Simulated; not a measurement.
# ZnSe: a two-dimensional strain map, part 2 of 2

This session takes ZnSe and sets out to map the energy over biaxial and axial strain.

DFT PBEsol, scalar-relativistic, plane waves, PAW.

## 9. Point p = 0.030, q = -0.030

Contents of input.yaml:

```yaml
crystal:
  lattice:
    - [4.0993995062, 0.0, 0.0]
    - [-2.0496997531, 3.5501841127, 0.0]
    - [0.0, 0.0, 6.3341]
  atoms:
    - { symbol: Zn, position: [0.3333333333, 0.6666666667, 0.0] }
    - { symbol: Zn, position: [0.6666666667, 0.3333333333, 0.5] }
    - { symbol: Se, position: [0.3333333333, 0.6666666667, 0.385] }
    - { symbol: Se, position: [0.6666666667, 0.3333333333, 0.885] }
basis:
  ecutwfc: 420
kpoints:
  mp_grid: { grid: [9, 9, 4] }
hamiltonian:
  xc: pbesol
scf:
  occupations: { method: gaussian, width: 0.05 }
output:
  forces: true
  stress: true
  eigenvalues: true
```

The program printed, cut to the lines that bear on the results:

```text
[...]
SCF converged after 8 iterations
Free energy (F): -17412.822106 eV
[...]
E sigma→0 (E₀):  -17412.822106 eV
Fermi energy:    7.135830 eV
[...]
--- Forces (eV/Å), atoms counted from 1 ---
  atom   1  Zn     0.00000000    -0.00000000     0.00070314
  atom   2  Zn    -0.00000000     0.00000000     0.00070314
  atom   3  Se     0.00000000    -0.00000000    -0.00069887
  atom   4  Se    -0.00000000     0.00000000    -0.00069887
[...]
--- Stress (GPa, compression-positive) ---
       -3.273847       0.000000      -0.000000
        0.000000      -3.273847       0.000000
       -0.000000       0.000000       1.375996
  P = ⅓ Tr σ = -1.7239 GPa (-17.239 kbar)
--- Band table (eV; the first three rows and the last of 36) ---
[...]
```

Wall time 10 s (1 thread of an Arm CPU, shared host); peak memory 0.35 GiB.

## 10. Point p = 0.030, q = 0.000

Changes to input.yaml since step 9:

```diff
@@ -4,3 +4,3 @@
     - [-2.0496997531, 3.5501841127, 0.0]
-    - [0.0, 0.0, 6.3341]
+    - [0.0, 0.0, 6.53]
   atoms:
```

The program printed, cut to the lines that bear on the results:

```text
[...]
SCF converged after 7 iterations
Free energy (F): -17412.810234 eV
[...]
E sigma→0 (E₀):  -17412.810234 eV
Fermi energy:    6.655832 eV
[...]
--- Forces (eV/Å), atoms counted from 1 ---
  atom   1  Zn     0.00000000    -0.00000000     0.17142926
  atom   2  Zn     0.00000000     0.00000000     0.17142926
  atom   3  Se     0.00000000    -0.00000000    -0.17141384
  atom   4  Se     0.00000000     0.00000000    -0.17141384
[...]
--- Stress (GPa, compression-positive) ---
       -3.842452       0.000000       0.000000
        0.000000      -3.842452       0.000000
       -0.000000      -0.000000      -2.494010
  P = ⅓ Tr σ = -3.3930 GPa (-33.930 kbar)
--- Band table (eV; the first three rows and the last of 36) ---
[...]
```

It took 10 s on 1 thread of an Arm CPU, shared host; peak memory 0.35 GiB.

## 11. Point p = 0.030, q = 0.030

Changes to input.yaml since step 10:

```diff
@@ -4,3 +4,3 @@
     - [-2.0496997531, 3.5501841127, 0.0]
-    - [0.0, 0.0, 6.53]
+    - [0.0, 0.0, 6.7259]
   atoms:
```

The program printed, cut to the lines that bear on the results:

```text
Warning: RAYON_NUM_THREADS=1 ignored (pool sized by the plan → 1); use --threads N
[...]
Pseudopotentials: kind: paw
Pseudopotential: Zn, paw, valence charge 12, recommended cutoff 420 eV (normal), Zn.paw
Pseudopotential: Se, paw, valence charge 16, recommended cutoff 420 eV (normal), Se.paw
Functional definition: PBEsol
[...]
Crystal: 4 atoms, lattice volume = 97.886 Å³
Basis set: ecut = 420 eV, 1919 PW (Γ), exchange–correlation on 60×60×90 points (8 copies of the dense FFT grid, shifted against one another)
Bands: 34, of which v1, the nominal top of the filled ones, is band 28 counted from 1 (27 counted from 0)
Symmetry: 12 space group operations
Space group: P63mc (ITA 186), of the structure as read, at distance tolerance 4.6e-5 Å
k-points: 36 of 324 (time reversal used)
[...]
SCF iter   1: F=—  HF=-17412.744507 eV  |F-HF|=—  |Δ(HF+E_count)|=         —  Δρ=3.54e-3  dr2=1.30e-2  ethr=1.77e-3  ⟨swp⟩=6.0  Hψ=5186  notcnv=0
[...]
SCF iter   7: F=-17412.740067 eV  HF=-17412.740067 eV  |F-HF|=1.08e-7  |Δ(HF+E_count)|=   2.39e-6  Δρ=8.86e-6  dr2=7.79e-8  ethr=1.79e-10  ⟨swp⟩=5.3  Hψ=5807  notcnv=0
[...]
SCF converged after 7 iterations
Free energy (F): -17412.740067 eV
[...]
E sigma→0 (E₀):  -17412.740067 eV
Fermi energy:    6.195121 eV
[...]
--- Forces (eV/Å), atoms counted from 1 ---
  atom   1  Zn    -0.00000000    -0.00000000     0.23826644
  atom   2  Zn    -0.00000000     0.00000000     0.23826644
  atom   3  Se    -0.00000000    -0.00000000    -0.23825135
  atom   4  Se     0.00000000     0.00000000    -0.23825135
[...]
--- Stress (GPa, compression-positive) ---
       -4.320496       0.000000       0.000000
       -0.000000      -4.320496       0.000000
        0.000000       0.000000      -5.227399
  P = ⅓ Tr σ = -4.6228 GPa (-46.228 kbar)
--- Band table (eV; the first three rows and the last of 36) ---
[...]
```

It took 11 s on 1 thread of an Arm CPU, shared host; peak memory 0.37 GiB.

## 12. At p = -0.030, q = -0.015

Changes to input.yaml since step 11:

```diff
@@ -2,5 +2,5 @@
   lattice:
-    - [4.0993995062, 0.0, 0.0]
-    - [-2.0496997531, 3.5501841127, 0.0]
-    - [0.0, 0.0, 6.7259]
+    - [3.860599535, 0.0, 0.0]
+    - [-1.9302997675, 3.3433772711, 0.0]
+    - [0.0, 0.0, 6.43205]
   atoms:
```

The program printed, cut to the lines that bear on the results:

```text
Warning: RAYON_NUM_THREADS=1 ignored (pool sized by the plan → 1); use --threads N
[...]
Pseudopotentials: kind: paw
Pseudopotential: Zn, paw, valence charge 12, recommended cutoff 420 eV (normal), Zn.paw
Pseudopotential: Se, paw, valence charge 16, recommended cutoff 420 eV (normal), Se.paw
Functional definition: PBEsol
[...]
Crystal: 4 atoms, lattice volume = 83.021 Å³
Basis set: ecut = 420 eV, 1641 PW (Γ), exchange–correlation on 54×54×90 points (8 copies of the dense FFT grid, shifted against one another)
Bands: 34, of which v1, the nominal top of the filled ones, is band 28 counted from 1 (27 counted from 0)
Symmetry: 12 space group operations
Space group: P63mc (ITA 186), of the structure as read, at distance tolerance 4.4e-5 Å
k-points: 36 of 324 (time reversal used)
[...]
SCF iter   1: F=—  HF=-17412.734065 eV  |F-HF|=—  |Δ(HF+E_count)|=         —  Δρ=4.03e-3  dr2=1.10e-2  ethr=1.77e-3  ⟨swp⟩=6.1  Hψ=5256  notcnv=0
[...]
SCF iter   7: F=-17412.729538 eV  HF=-17412.729538 eV  |F-HF|=4.64e-8  |Δ(HF+E_count)|=   7.67e-7  Δρ=8.92e-6  dr2=5.89e-8  ethr=1.79e-10  ⟨swp⟩=7.2  Hψ=5494  notcnv=0
[...]
SCF converged after 7 iterations
Free energy (F): -17412.729538 eV
[...]
E sigma→0 (E₀):  -17412.729538 eV
Fermi energy:    8.798977 eV
[...]
--- Forces (eV/Å), atoms counted from 1 ---
  atom   1  Zn    -0.00000000    -0.00000000     0.55748204
  atom   2  Zn     0.00000000     0.00000000     0.55748204
  atom   3  Se    -0.00000000    -0.00000000    -0.55747646
  atom   4  Se     0.00000000     0.00000000    -0.55747646
[...]
--- Stress (GPa, compression-positive) ---
        7.959497       0.000000       0.000000
        0.000000       7.959497       0.000000
        0.000000       0.000000       2.504150
  P = ⅓ Tr σ = 6.1410 GPa (61.410 kbar)
--- Band table (eV; the first three rows and the last of 36) ---
[...]
```

Wall time 8.7 s (1 thread of an Arm CPU, shared host); peak memory 0.34 GiB.

## 13. Point p = -0.030, q = 0.015

Changes to input.yaml since step 12:

```diff
@@ -4,3 +4,3 @@
     - [-1.9302997675, 3.3433772711, 0.0]
-    - [0.0, 0.0, 6.43205]
+    - [0.0, 0.0, 6.62795]
   atoms:
```

The program printed, cut to the lines that bear on the results:

```text
Warning: RAYON_NUM_THREADS=1 ignored (pool sized by the plan → 1); use --threads N
[...]
Pseudopotentials: kind: paw
Pseudopotential: Zn, paw, valence charge 12, recommended cutoff 420 eV (normal), Zn.paw
Pseudopotential: Se, paw, valence charge 16, recommended cutoff 420 eV (normal), Se.paw
Functional definition: PBEsol
[...]
Crystal: 4 atoms, lattice volume = 85.550 Å³
Basis set: ecut = 420 eV, 1655 PW (Γ), exchange–correlation on 54×54×90 points (8 copies of the dense FFT grid, shifted against one another)
Bands: 34, of which v1, the nominal top of the filled ones, is band 28 counted from 1 (27 counted from 0)
Symmetry: 12 space group operations
Space group: P63mc (ITA 186), of the structure as read, at distance tolerance 4.4e-5 Å
k-points: 36 of 324 (time reversal used)
[...]
SCF iter   1: F=—  HF=-17412.740803 eV  |F-HF|=—  |Δ(HF+E_count)|=         —  Δρ=3.92e-3  dr2=1.14e-2  ethr=1.77e-3  ⟨swp⟩=6.2  Hψ=5310  notcnv=0
[...]
SCF iter   7: F=-17412.736266 eV  HF=-17412.736266 eV  |F-HF|=5.60e-8  |Δ(HF+E_count)|=   8.98e-7  Δρ=8.53e-6  dr2=5.56e-8  ethr=1.79e-10  ⟨swp⟩=7.2  Hψ=5318  notcnv=0
[...]
SCF converged after 7 iterations
Free energy (F): -17412.736266 eV
[...]
E sigma→0 (E₀):  -17412.736266 eV
Fermi energy:    8.296972 eV
[...]
--- Forces (eV/Å), atoms counted from 1 ---
  atom   1  Zn     0.00000000    -0.00000000     0.64841532
  atom   2  Zn     0.00000000     0.00000000     0.64841532
  atom   3  Se     0.00000000    -0.00000000    -0.64841174
  atom   4  Se     0.00000000     0.00000000    -0.64841174
[...]
--- Stress (GPa, compression-positive) ---
        6.841627       0.000000       0.000000
        0.000000       6.841627      -0.000000
        0.000000       0.000000      -1.428628
  P = ⅓ Tr σ = 4.0849 GPa (40.849 kbar)
--- Band table (eV; the first three rows and the last of 36) ---
[...]
```

Run time: 8.8 s. Hardware: 1 thread of an Arm CPU, shared host; peak memory 0.34 GiB.

## 14. p = -0.015, q = -0.030

Changes to input.yaml since step 13:

```diff
@@ -2,5 +2,5 @@
   lattice:
-    - [3.860599535, 0.0, 0.0]
-    - [-1.9302997675, 3.3433772711, 0.0]
-    - [0.0, 0.0, 6.62795]
+    - [3.9202995278, 0.0, 0.0]
+    - [-1.9601497639, 3.3950789815, 0.0]
+    - [0.0, 0.0, 6.3341]
   atoms:
```

The program printed, cut to the lines that bear on the results:

```text
[...]
SCF converged after 7 iterations
Free energy (F): -17412.805191 eV
[...]
E sigma→0 (E₀):  -17412.805191 eV
Fermi energy:    8.559066 eV
[...]
--- Forces (eV/Å), atoms counted from 1 ---
  atom   1  Zn     0.00000000    -0.00000000     0.30924130
  atom   2  Zn     0.00000000     0.00000000     0.30924130
  atom   3  Se    -0.00000000    -0.00000000    -0.30923221
  atom   4  Se    -0.00000000     0.00000000    -0.30923221
[...]
--- Stress (GPa, compression-positive) ---
        4.763737       0.000000       0.000000
        0.000000       4.763737      -0.000000
        0.000000      -0.000000       3.939528
  P = ⅓ Tr σ = 4.4890 GPa (44.890 kbar)
--- Band table (eV; the first three rows and the last of 36) ---
[...]
```

It took 8.7 s on 1 thread of an Arm CPU, shared host; peak memory 0.34 GiB.

## 15. All points together

Energy above the undisturbed cell in meV/atom; points alike by symmetry are filled in, and a dash was not computed:

| p \ q | -0.030 | -0.015 | 0.000 | 0.015 | 0.030 |
| --- | --- | --- | --- | --- | --- |
| -0.030 | 42.0 | 34.6 | 31.9 | 33.0 | 37.3 |
| -0.015 | 15.7 | – | – | – | – |
| 0.000 | 3.1 | – | 0.0 | – | 11.9 |
| 0.015 | – | – | – | – | – |
| 0.030 | 11.5 | – | 14.5 | – | 32.0 |

Pressure in GPa:

| p \ q | -0.030 | -0.015 | 0.000 | 0.015 | 0.030 |
| --- | --- | --- | --- | --- | --- |
| -0.030 | 7.4 | 6.1 | 5.0 | 4.1 | 3.2 |
| -0.015 | 4.5 | – | – | – | – |
| 0.000 | 2.0 | – | 0.1 | – | -1.4 |
| 0.015 | – | – | – | – | – |
| 0.030 | -1.7 | – | -3.4 | – | -4.6 |

Gap on the mesh in eV:

```csv
p \ q,-0.030,-0.015,0.000,0.015,0.030
-0.030,1.71,1.63,1.53,1.44,1.35
-0.015,1.54,–,–,–,–
0.000,1.37,–,1.31,–,1.19
0.015,–,–,–,–,–
0.030,1.08,–,1.00,–,0.95
```

## 16. Results

This closing draws on all 2 parts.

| quantity | value |
| --- | --- |
| highest point | 42.0 meV/atom at (p, q) = (-0.030, -0.030) |
| lowest point away from the origin | 3.1 meV/atom at (0.000, -0.030) |

What this shows: The undisturbed cell is the lowest computed point. At |p| = |q| = 0.030, points where p and q have the same sign cost 37.0 meV/atom on average, those of opposite sign 24.4: stretching in the plane is cheaper with a contraction along z. The gap on the mesh runs from 0.95 to 1.71 eV over the map.
